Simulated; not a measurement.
The calculation used DFT PBE, scalar-relativistic, plane waves, PAW. All cells share a 420 eV cutoff and Γ-centred k meshes spaced at most about 0.3 Å⁻¹ (2π included). No spin polarisation.

All energies are static (0 K, no zero-point motion).

Two forms of YAl2N3 were relaxed alike.

A.

```cif
data_structure
_symmetry_space_group_name_H-M 'Cmc2_1'
_symmetry_Int_Tables_number 36
_cell_length_a 10.1823
_cell_length_b 5.7800
_cell_length_c 5.1541
_cell_angle_alpha 90.000
_cell_angle_beta 90.000
_cell_angle_gamma 90.000
_cell_volume 303.34
loop_
_atom_site_label
_atom_site_type_symbol
_atom_site_symmetry_multiplicity
_atom_site_Wyckoff_symbol
_atom_site_fract_x
_atom_site_fract_y
_atom_site_fract_z
_atom_site_occupancy
Y1 Y 4 a 0.00000 0.69226 0.46486 1
Al1 Al 8 b 0.67528 0.66528 0.48966 1
N1 N 8 b 0.69314 0.63852 0.85540 1
N2 N 4 a 0.00000 0.70900 0.93303 1
```

B.

```cif
data_structure
_symmetry_space_group_name_H-M 'P3m1'
_symmetry_Int_Tables_number 156
_cell_length_a 3.2962
_cell_length_b 3.2962
_cell_length_c 8.3202
_cell_angle_alpha 90.000
_cell_angle_beta 90.000
_cell_angle_gamma 120.000
_cell_volume 78.29
loop_
_atom_site_label
_atom_site_type_symbol
_atom_site_symmetry_multiplicity
_atom_site_Wyckoff_symbol
_atom_site_fract_x
_atom_site_fract_y
_atom_site_fract_z
_atom_site_occupancy
Y1 Y 1 b 0.33333 0.66667 0.66688 1
Al1 Al 1 a 0.00000 0.00000 0.01975 1
Al2 Al 1 c 0.66667 0.33333 0.31917 1
N1 N 1 b 0.33333 0.66667 0.94773 1
N2 N 1 c 0.66667 0.33333 0.54695 1
N3 N 1 a 0.00000 0.00000 0.24951 1
```

Question: Which would you expect to be lower, and how large is the difference?

Answer: A is lower, by 235 meV/atom. A has Y and Al ordered on wurtzite sites, space group Cmc2_1 (No. 36), 12.6 Å³/atom and a gap of 2.29 eV on its mesh; B has Y and Al ordered on zinc blende sites, space group P3m1 (No. 156), 13.0 Å³/atom and a gap of 2.11 eV. Counting N atoms around Al and Y (those within 1.25 times the shortest such distance or 1.15 times the sum of covalent radii; a plus sign parts nearer from farther groups), A has Y 4+1, Al 4 and B has Y 4, Al 4. The denser one is the lower, and pressure would at first widen the difference. Origin: A, reached from a Materials Project cell; B, invented.

Kohn–Sham gaps at this level usually fall short of measured ones. Cells relaxed within their symmetry can be saddle points.
